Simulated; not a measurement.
## Ta2O5: the effect of target pressure

Crystal: Ta2O5.

```
CELL_PARAMETERS angstrom
-2.65173 2.65173 4.79352
2.65173 -2.65173 4.79352
2.65173 2.65173 -4.79352
ATOMIC_POSITIONS crystal
Ta 0.80191 0.80191 0.00000
Ta 0.19809 0.19809 0.00000
O 0.50000 0.50000 0.50000
O 0.00000 0.00000 0.50000
O 0.00000 0.50000 0.00000
O 0.50000 0.00000 0.00000
O 0.00000 0.00000 0.00000
```

The cell comes from a database or a generator and needn't be the stable form of this composition.

Alike in all runs:

```yaml
Program: an electronic-structure code
Task: relaxation of cell and atoms
Functional: PBEsol
Potentials_or_basis: built-in PAW
Cutoff: "420 eV (not typed: the program's choice for these potentials)"
k_mesh: 7 × 7 × 7
Occupations: fermi-dirac, width 0.05 eV
Spin: no spin polarisation
```

Each run relaxes the cell or the atoms first.

```csv
target pressure,relaxed volume (Å³/atom),gap on the mesh (eV)
0 GPa,18.80,1.64
2 GPa,18.56,1.67
5 GPa,18.21,1.73
10 GPa,?,?
20 GPa,16.09,1.99
30 GPa,13.81,0.21
```

**Question.** What does the run with target pressure 10 GPa give?

**Answer.** Relaxed volume 17.65 Å³/atom; gap on the mesh 1.84 eV.

Worked out: A parabola through the other rows of the relaxed volume, of slope -0.135 Å³/atom per GPa there, gives 17.68 Å³/atom, against the run's 17.65. A parabola through the other rows of the gap on the mesh, of slope 0.0184 eV per GPa there, gives 2.22 eV, against the run's 1.84.

Caveats: odd divisions of the mesh miss points on the zone boundary, where band edges often lie, so the gap on the mesh can be too wide; the plane-wave basis is chosen anew once the cell has moved, so the energies of steps on either side of that aren't comparable; spin-orbit coupling is left out, which moves the levels of the heavy elements; the PAW data sets come from PBE, with cores solved anew for the run's functional, which leaves a small shift of forces and pressure; the volume moved by over 15 % (some runs).

A k mesh can miss the band edges.

Run times: 6 timed runs behind this (PBEsol cell relaxation; inputs of 7 atoms) took 33 to 71 s of wall time each (median 38 s), on 4 threads of Arm Neoverse N1. Launch command: `dft run input.yaml --threads 4 --pin off --max-ram 11264MiB --backend cpu --events-out ev --progress --plain --runs-dir out`. The hosts were shared, so the times are rough. The program was a development build.
